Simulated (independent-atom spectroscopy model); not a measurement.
Electron backscattering and penetration of NaBiO₂

Material: NaBiO₂, density 7.025 g/cm³ (from a cell in the Crystallography Open Database). Monte Carlo simulation with 6000 electron tracks, free-atom Dirac elastic cross sections and the Joy-Luo stopping power; no straggling, secondaries or channelling.

Beam tilt 0° from the normal.

| beam (keV) | backscatter coefficient | mean exit energy / beam energy | depth holding 99 % of tracks (nm) | median deposition depth (nm) | radius holding 90 % of exits (nm) |
| --- | --- | --- | --- | --- | --- |
| 5 | 0.37 | 0.73 | 180 | 50 | 79 |
| 10 | 0.41 | 0.74 | 480 | 140 | 230 |
| 20 | 0.41 | 0.75 | 1400 | 410 | 690 |

Run: 0.82 s of CPU time on 1 thread of Intel(R) Xeon(R) Processor @ 2.60GHz (shared host), peak memory 0.87 GiB.
